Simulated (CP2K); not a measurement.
A run of CP2K 2026.2:

tico3_scf.inp

```
&GLOBAL
  PROJECT tico3_scf
  RUN_TYPE ENERGY_FORCE
  PRINT_LEVEL LOW
&END GLOBAL
&FORCE_EVAL
  METHOD QS
  STRESS_TENSOR ANALYTICAL
  &DFT
    BASIS_SET_FILE_NAME BASIS_MOLOPT_UZH
    BASIS_SET_FILE_NAME BASIS_MOLOPT
    POTENTIAL_FILE_NAME POTENTIAL_UZH
    UKS T
    MULTIPLICITY 8
    &MGRID
      CUTOFF 850
      REL_CUTOFF 60
      NGRIDS 4
    &END MGRID
    &QS
      METHOD GPW
      EPS_DEFAULT 1.0E-9
    &END QS
    &KPOINTS
      SCHEME MONKHORST-PACK 6 6 6
      GAMMA_CENTERED T
      SYMMETRY T
      SYMMETRY_BACKEND SPGLIB
    &END KPOINTS
    &SCF
      SCF_GUESS ATOMIC
      EPS_SCF 1.0E-6
      MAX_SCF 150
      ADDED_MOS 26 33
      CHOLESKY OFF
      EPS_EIGVAL 1.0E-7
      &DIAGONALIZATION ON
        ALGORITHM STANDARD
      &END DIAGONALIZATION
      &MIXING ON
        METHOD PULAY_MIXING
        ALPHA 0.4
        BETA 1.5
        NBUFFER 6
      &END MIXING
      &SMEAR ON
        METHOD FERMI_DIRAC
        ELECTRONIC_TEMPERATURE [K] 580.226
        FIXED_MAGNETIC_MOMENT 0.0
      &END SMEAR
    &END SCF
    &XC
      &XC_FUNCTIONAL PBE
      &END XC_FUNCTIONAL
    &END XC
    &PRINT
      &KPOINTS ON
      &END KPOINTS
      &MULLIKEN ON
      &END MULLIKEN
      &MO ON
        ENERGIES T
        OCCUPATION_NUMBERS T
        &EACH
          QS_SCF 0
        &END EACH
        ADD_LAST NUMERIC
      &END MO
    &END PRINT
  &END DFT
  &SUBSYS
    &CELL
      A 3.5710000000 0.0000000000 0.0000000000
      B 0.0000000000 3.5710000000 0.0000000000
      C 0.0000000000 0.0000000000 3.5710000000
      PERIODIC XYZ
    &END CELL
    &COORD
      SCALED
      Co  0.5000000000 0.5000000000 0.0000000000
      Co  0.5000000000 0.0000000000 0.5000000000
      Co  0.0000000000 0.5000000000 0.5000000000
      Ti  0.0000000000 0.0000000000 0.0000000000
    &END COORD
    &KIND Co
      BASIS_SET DZVP-MOLOPT-PBE-GTH-q17
      POTENTIAL GTH-PBE-q17
      MAGNETIZATION 2.0
    &END KIND
    &KIND Ti
      BASIS_SET DZVP-MOLOPT-SR-GTH-q12
      POTENTIAL GTH-PBE-q12
      POTENTIAL_FILE_NAME GTH_POTENTIALS
      MAGNETIZATION 1.0
    &END KIND
    &PRINT
      &ATOMIC_COORDINATES ON
      &END ATOMIC_COORDINATES
      &CELL ON
      &END CELL
      &SYMMETRY ON
      &END SYMMETRY
    &END PRINT
  &END SUBSYS
  &PRINT
    &FORCES ON
    &END FORCES
    &STRESS_TENSOR ON
    &END STRESS_TENSOR
  &END PRINT
&END FORCE_EVAL
```

Potentials or basis: POTENTIAL_UZH Co GTH-PBE-q17; GTH_POTENTIALS Ti GTH-PBE-q12; DZVP-MOLOPT-PBE-GTH, DZVP-MOLOPT-SR-GTH basis.

The run is started by

```console
$ OMP_NUM_THREADS=1 cp2k.psmp -i tico3_scf.inp -o tico3_scf.out
```

Hardware: 1 thread of Arm Neoverse V2, with other jobs on the host.

Estimate the wall time of this run.

It took 3.4 min on 1 thread of Arm Neoverse V2, on a shared host, peak memory 0.62 GiB. Counts: scf iterations 22, k points 20, basis 104, bands 61, force evaluations 1.
